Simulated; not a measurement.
Input of a run:

File input:

```
crystal:
  lattice:
    - [1.50659145, 0.8698309792, 5.3990454898]
    - [-1.50659145, 0.8698309792, 5.3990454898]
    - [0.0, -1.7396619584, 5.3990454898]
  atoms:
    - { symbol: Ti, position: [0.5, 0.5, 0.5] }
    - { symbol: Na, position: [0.0, 0.0, 0.0] }
    - { symbol: O, position: [0.23619639, 0.23619639, 0.23619639] }
    - { symbol: O, position: [0.76380361, 0.76380361, 0.76380361] }
hamiltonian:
  xc: hse06
  pseudopotentials: { kind: paw }
kpoints:
  mp_grid: { grid: [8, 8, 8] }
  band_path:
    path:
      - [[0.0, 0.0, 0.0], [0.5, 0.0, 0.0], [0.5, 0.1839705871, -0.1839705871]]
      - [[0.8160294129, 0.5, 0.1839705871], [0.5, 0.5, 0.5], [0.0, 0.0, 0.0], [0.3419852936, 0.0, -0.3419852936]]
      - [[0.6580147064, 0.3419852936, 0.0], [0.5, 0.5, 0.0], [0.6580147064, 0.6580147064, 0.1839705871], [0.5, 0.5, 0.5]]
      - [[0.5, 0.0, 0.0], [0.8160294129, 0.3419852936, 0.3419852936]]
    npoints: 4
scf:
  occupations: { method: fermi_dirac, width: 0.05 }
  n_extra_bands: 10
output:
  forces: true
  stress: true
  eigenvalues: true
  fatbands: false
  write_density: true
  write_potential: true
  elf: true
  volumetric_format: npy
```

(1) What does it give for the largest force?

(2) Predict the pressure.

(3) Predict the band gap on the k mesh.

Results:

(1) 0.085 eV/Å.

(2) -3.9 GPa.

(3) none (metal or under the smearing width).

Caveat: the pressure holds a Pulay correction of +0.4 GPa for the finite cutoff; an odd number of electrons without spin polarisation forces a metal; a magnetic or distorted state may lie lower; the PAW data sets come from PBE, with cores solved anew for the run's functional, which leaves a small shift of forces and pressure; the thresholds are loose for stress.

The HSE06 band structure behind this (4 atoms in its input) needed 4.6 min on one NVIDIA H100 GPU, with 2 threads of AMD EPYC 7R13 (Zen 3). The host was shared, and the program was a development build.
